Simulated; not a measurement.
Pb: the effect of functional

Pb:

```
Pb
1.0
     0.00000    3.46178    3.46178
     3.46178    0.00000    3.46178
     3.46178    3.46178    0.00000
Pb
2
Cartesian
  1.7309 1.7309 1.7309
  0.0000 0.0000 0.0000
```

This isn't the form of Pb at room conditions, which is fcc.

The cell isn't the ideal one: volume scaled by 1.02.

Alike in all runs:

```yaml
Program: an electronic-structure code
Task: single point
Potentials_or_basis: all-electron LAPW, scalar-relativistic
Cutoff: 228 eV (chosen from the basis error)
Basis_error_allowed: 0.001 eV/atom
k_mesh: 7 × 7 × 7
Occupations: fermi-dirac, width 0.05 eV
Spin: no spin polarisation
```

| functional | pressure (GPa) |
| --- | --- |
| LDA | -1.3 |
| PBEsol | -0.2 |
| r2SCAN | ? |

Question: What does the run with functional r2SCAN give?

Answer: Pressure 0.4 GPa.

Cost: 3 timed runs behind this (inputs of 2 atoms) needed 45 to 64 s of wall time each, on one thread of Intel Xeon at 2.5 GHz (Skylake/Cascade Lake). The hosts were shared, and the program was a development build.
